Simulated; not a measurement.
**Calculated gradients around a point defect for KBr with sulfur replacing Br**

Defect: sulfur replacing Br, cell charge -1, 54 atoms; a supercell of KBr (rock salt type, Fm-3m) built from an entry of the Crystallography Open Database (COD), with the ions relaxed around the defect (PBE).

```cif
data_K27SBr26
_symmetry_space_group_name_H-M 'Fm-3m'
_symmetry_Int_Tables_number 225
_cell_length_a 19.8000
_cell_length_b 19.8000
_cell_length_c 19.8000
_cell_angle_alpha 90.000
_cell_angle_beta 90.000
_cell_angle_gamma 90.000
loop_
_atom_site_label
_atom_site_type_symbol
_atom_site_symmetry_multiplicity
_atom_site_Wyckoff_symbol
_atom_site_fract_x
_atom_site_fract_y
_atom_site_fract_z
K1 K 32 f 0.3342 0.8342 0.8342
K2 K 24 e 0.5000 0.0000 0.8457
K6 K 48 h 0.8336 0.1664 0.0000
K27 K 4 a 0.0000 0.5000 0.5000
S S 4 b 0.5000 0.0000 0.0000
Br29 Br 48 i 0.6687 0.1687 0.0000
Br32 Br 32 f 0.8331 0.1669 0.1669
Br42 Br 24 e 0.0000 0.5000 0.3316
```

One atom of each set is listed; the run and its k-mesh use a cell of 54 atoms with edges of 14.00, 14.00, 14.00 Å.

All values are calculated (DFT, PBE, plane waves and PAW, scalar-relativistic, 420 eV cutoff, Γ-centred 2×2×2 k-points, Fermi–Dirac smearing 0.01 eV, cell charge -1), not measured.

Conventions: |V_zz| ≥ |V_yy| ≥ |V_xx|, η = (V_xx − V_yy)/V_zz, C_Q = eQV_zz/h.

Moments used: Q(33S) = -69.40 mb; Q(39K) = 60.30 mb; Q(79Br) = 308.7 mb.

Problem. What gradients do the nuclei at and around the defect feel?

Solution. The run is not spin-polarised.

| site | atoms alike | distance (Å) | V_zz (10²¹ V/m²) | η | C_Q (MHz) |
| --- | --- | --- | --- | --- | --- |
| S | 1 | 0.00 | 0.00 | – | 0 |
| K2 | 6 | 3.06 | -1.73 | 0.00 | -2.52 |
| Br29 | 12 | 4.72 | 0.86 | 0.31 | 6.40 |
| K1 | 8 | 5.69 | 0.079 | 0.00 | 0.116 |
| Br42 | 6 | 6.57 | -0.070 | 0.00 | -0.519 |
| K6 | 12 | 7.38 | 0.23 | 0.17 | 0.330 |
| Br32 | 8 | 8.08 | 0.25 | 0.00 | 1.87 |
| K27 | 1 | 9.90 | 0.00 | – | 0 |

In the pure host every site is cubic and has no gradient, so all of these come from the defect and its images.

The impurity has 6 K at 3.06 Å.

The defect repeats with the cell of 54 atoms, so it feels its images. K6, Br32 and K27 lie about as near to a second image as to the first, so V_zz and η there (zeros too) aren't those beside a lone defect. The relaxation keeps the site symmetry m-3m of the start, so the impurity can't leave its site; a start off the site could end lower. A uniform background compensates the cell's charge.

Cost: a run of the calculation behind this (54 atoms in its input) took 2.1 min of wall time on 4 threads of Arm Neoverse V1, with a peak memory of 7.1 GiB. Launch command: `dft run input.yaml --threads 4 --pin off --max-ram 8192MiB --backend cpu --events-out ev --progress --plain --runs-dir out`. The machine was shared, and the program was a development build.
